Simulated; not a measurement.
# CrB2 under changes of volume

One of the cells (7.817 Å³/atom); the others are scaled copies at fixed shape and fractional positions:

```xyz
3
Lattice="2.9700 0.0000 0.0000 -1.4850 2.5721 0.0000 0.0000 0.0000 3.0700" Properties=species:S:1:pos:R:3 pbc="T T T"
Cr    0.0000    0.0000    0.0000
B     1.4850    0.8574    1.5350
B     0.0000    1.7147    1.5350
```

| Property | Result |
| --- | --- |
| Program | unnamed code |
| Functional | PBE |
| Potentials or basis | built-in PAW |
| Cutoff | 420 eV (not typed: the program's choice for these potentials) |
| k mesh | 10 × 10 × 9 |
| Occupations | fermi-dirac, width 0.05 eV |
| Spin | collinear spin, ferromagnetic start |
| Starting moments | [3.0, 0.0, 0.0] μB |

```tsv
volume (Å³/atom)	energy over the lowest point (meV/atom)	pressure (GPa)	moment (μB per cell)
7.348	?	?	?
7.505	3.19	6.1	1.04
7.661	0.00	0.6	1.14
7.817	1.95	-4.4	1.24
7.974	8.48	-8.8	1.34
8.130	19.33	-12.5	1.46
8.286	32.83	-15.4	1.62
```

Problem. What does the run at 7.348 Å³/atom give?

Solution. Energy over the lowest point 12.12 meV/atom; pressure 12.3 GPa; moment 0.94 μB per cell.

Worked out: A Birch-Murnaghan fit of order 3 (a polynomial in V^(-2/3)) to the other rows has its minimum at 7.68 Å³/atom with B0 = V·E''(V) = 267 GPa and B' = 7.0 at fixed shape and positions, which overstates the stiffness. It gives 12.93 meV/atom at 7.348 Å³/atom, against the run's 12.12, and -dE/dV = 13.5 GPa, against 12.3. A parabola through the other rows of the moment, of slope 0.419 μB per Å³/atom there, extrapolates to 0.97 μB, against the run's 0.94.

Energies are extrapolated to zero smearing.

Caveats: a cell with one magnetic atom can't hold antiferromagnetic order, which such compounds often take.

Run times: 7 timed runs behind this (PBE single point; inputs of 3 atoms) took 11 to 19 s of wall time each (median 12 s), on one thread of Intel Xeon at 2.3 GHz. Launch command: `dft run input.yaml --threads 1 --pin off --max-ram 3584MiB --backend cpu --events-out ev --progress --plain --runs-dir out`. The hosts were shared, and the program was a development build.
